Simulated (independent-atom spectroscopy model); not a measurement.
## Ion backscattering of KRb₂InF₆

Material: KRb₂InF₆, density 3.88 g/cm³ (from a cell in the Crystallography Open Database). Calculated for a thin film: kinematic factor at the mean atomic weight, Rutherford cross section in the laboratory frame with L'Ecuyer screening, area = atoms × cross section. Energy loss, isotope splitting and nuclear resonances are left out, resolution is ideal, and atoms about as light as the ion give no peak.

Conditions: 2 MeV ⁴He ions, scattering angle 170°.

| energy (keV) | assignment | relative intensity | kinematic factor | cross section (b/sr) |
| --- | --- | --- | --- | --- |
| 856 | F | 16.4 | 0.4278 | 0.0974 |
| 1330 | K | 13.0 | 0.6651 | 0.464 |
| 1660 | Rb | 100.0 | 0.8302 | 1.78 |
| 1741 | In | 87.6 | 0.8707 | 3.12 |

Q: How do the shares of the listed intensity compare with the atomic fractions?

A: Rb: 46.1 % of the intensity, 20.0 % of the atoms; In: 40.4 % of the intensity, 10.0 % of the atoms; F: 7.6 % of the intensity, 60.0 % of the atoms; K: 6.0 % of the intensity, 10.0 % of the atoms. The Rutherford cross section grows roughly as Z².
